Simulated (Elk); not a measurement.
NaI: equation of state with LDA

Crystal: NaI.

```
I Na
1.0
     0.00000    3.23640    3.23640
     3.23640    0.00000    3.23640
     3.23640    3.23640    0.00000
I Na
1 1
Direct
  0.50000 0.50000 0.50000
  0.00000 0.00000 0.00000
```

| Item | Value |
| --- | --- |
| Program | Elk 11.2.3 (patched build) |
| Task | equation of state |
| Functional | LDA |
| Potentials or basis | APW+lo converged |
| rgkmax | 10 |
| k mesh | 7 × 7 × 7 |
| Occupations | fermi-dirac, width 0.05 eV |
| Spin | no spin polarisation |

```yaml
Equilibrium_volume: "30.68 Å³/atom (rough: see the caveat)"
Bulk_modulus: 21 GPa (rough)
```

Energy against volume, from the lowest point:
```tsv
volume (Å³/atom)	energy (meV/atom)
31.865	0.00
32.543	3.80
33.221	8.97
33.899	15.34
34.577	22.78
35.255	31.10
35.933	40.27
```

All runs of the series together: 5.1 min on 2 threads of Arm Neoverse V2 (shared host).

Caveat: the minimum lies near or beyond the end of the volumes run. The run has no spin-orbit coupling, so splittings on I are missing.
